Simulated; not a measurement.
## How far is PAW off for BaAlGeH?

```
Ba Al Ge H
1.0
     4.34484   -0.04345   -0.04345
    -2.21005    3.78447   -0.01590
    -0.05216   -0.05216    5.21606
Ba Al Ge H
1 1 1 1
Direct
  0.00000 0.00000 0.00000
  0.66667 0.33333 0.53950
  0.33333 0.66667 0.45510
  0.66667 0.33333 0.87030
```

Atoms are numbered in the order listed.

Structure: COD 4302558, as refined from experiment and not relaxed. The listed cell was then made from it by scaling, straining or moving an atom.

Spin–orbit coupling is left out, though it moves levels of the heavy atoms by tenths of an eV or more.

All numbers are computed: DFT, PBEsol, PAW with the program's default frozen-core files, scalar-relativistic; DFT, PBEsol, all-electron LAPW, scalar-relativistic.

For PAW: a Γ-centred 8×8×6 k mesh, Fermi–Dirac smearing of 0.02 eV, cutoff 420 eV, no spin polarisation; the PAW files were made with PBE, and the program remakes their frozen cores for this functional. LAPW targets a basis error of 1 meV/atom. The runs share mesh, smearing and spin set-up. Plane-wave (PAW) pressures include the program's estimate of the Pulay term.

Stress and pressure are positive in compression.

The change that made this cell: equal xy, yz and zx engineering shear strains of -2 %.

PAW results:

```json
{"quantity": "pressure (GPa)", "PAW": "-1.14"}
{"quantity": "stress xx (GPa)", "PAW": "-1.46"}
{"quantity": "stress yy (GPa)", "PAW": "-0.73"}
{"quantity": "stress zz (GPa)", "PAW": "-1.24"}
{"quantity": "stress yz (GPa)", "PAW": "0.80"}
{"quantity": "stress xz (GPa)", "PAW": "0.43"}
{"quantity": "stress xy (GPa)", "PAW": "0.70"}
{"quantity": "force on Ba1, x (eV/Å)", "PAW": "-0.043"}
{"quantity": "force on Al2, z (eV/Å)", "PAW": "-0.091"}
{"quantity": "force on Ge3, z (eV/Å)", "PAW": "-0.059"}
{"quantity": "force on H4, z (eV/Å)", "PAW": "0.145"}
{"quantity": "band gap (eV)", "PAW": "0.700"}
```

What does all-electron LAPW give for the same quantities?


```tsv
quantity	LAPW
pressure (GPa)	-1.15
stress xx (GPa)	-1.47
stress yy (GPa)	-0.74
stress zz (GPa)	-1.24
stress yz (GPa)	0.80
stress xz (GPa)	0.43
stress xy (GPa)	0.70
force on Ba1, x (eV/Å)	-0.043
force on Al2, z (eV/Å)	-0.087
force on Ge3, z (eV/Å)	-0.059
force on H4, z (eV/Å)	0.141
band gap (eV)	0.700
```

Cost: of two timed runs behind this (inputs of 4 atoms), the shorter took 16 s of wall time and the longer 2.2 min, on one thread of Intel Xeon 6975P-C (Granite Rapids). Launch command: `dft run input.yaml --threads 1 --pin off --max-ram 4096MiB --backend cpu --events-out ev --progress --plain --runs-dir out`. The hosts were shared with other jobs. The program was a development build.
